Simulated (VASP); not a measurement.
Crystal: CsH.

```xyz
2
Lattice="0.0000 3.1880 3.1880 3.1880 0.0000 3.1880 3.1880 3.1880 0.0000" Properties=species:S:1:pos:R:3 pbc="T T T"
Cs    0.0000    0.0000    0.0000
H     3.1880    3.1880    3.1880
```

Base run:

* Program: VASP 6.6.1
* Functional: RPBE
* Potentials or basis: VASP PAW PBE potentials, release 64 (Cs_sv, H)
* Cutoff: 520 eV
* k mesh: 6 × 6 × 6
* Occupations: gaussian, width 0.1 eV
* Spin: no spin polarisation

Its results: band gap on the k mesh 2.58 eV, direct; pressure 1.2 GPa.

Problem. The run is repeated on the same cell with these changes: functional from RPBE to PBE. What comes out?

Solution. Band gap on the k mesh 2.31 eV, direct; pressure 0.3 GPa.

PBE binds more tightly than RPBE, so the same cell stands under less pressure.

Caveats: spin-orbit coupling is left out, which moves the levels of the heavy elements; the PAW data sets were made with another functional, which shifts forces and pressure a little (some runs).

A k mesh can miss the band edges.

Wall time of the runs with 2 atoms in the input: PBE single point, 6.1 s; RPBE single point, 7 s. They ran on one MPI rank of Intel Xeon 6975P-C (Granite Rapids). Launch command: `mpirun -np 1 vasp_std > vasp.out`. This isn't a like-for-like benchmark. The hosts were shared, so the times are rough.
